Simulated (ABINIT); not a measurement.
HfS2:

```xyz
3
Lattice="3.6397 0.0000 0.0000 -1.8198 3.1520 0.0000 0.0000 0.0000 6.0556" Properties=species:S:1:pos:R:3 pbc="T T T"
Hf    0.0000    0.0000    0.0000
S     0.0000    2.1014    1.4294
S     1.8198    1.0507    4.6262
```

The cell is a database's computed one.

Base run:

```yaml
Program: ABINIT 10.8.3 (patched build)
Functional: HCTH407
Potentials_or_basis: JTH PAW PBE v2.0
Cutoff: 544 eV
k_mesh: 8 × 8 × 5
Occupations: fermi-dirac, width 0.05 eV
Spin: no spin polarisation
```

Its results: band gap on the k mesh 1.40 eV, indirect (least direct gap 2.09 eV); pressure 1.8 GPa; largest force 0.265 eV/Å.

The run is repeated on the same cell with these changes: functional from HCTH407 to BP86. What comes out?

Band gap on the k mesh 1.20 eV, indirect (least direct gap 1.91 eV); pressure 1.8 GPa; largest force 0.175 eV/Å.

Caveats: the PAW data sets were made with another functional, which shifts forces and pressure a little; spin-orbit coupling is left out, which moves the levels of the heavy elements.

Wall-clock times with 3 atoms in the input: HCTH407 band structure, 1.7 min on one thread of Arm Neoverse V2; BP86 band structure, 2 min on one thread of Arm Neoverse V1. Launch command: `abinit run.abi > log 2>&1`. This isn't a like-for-like benchmark. The hosts were shared, so the times are rough.
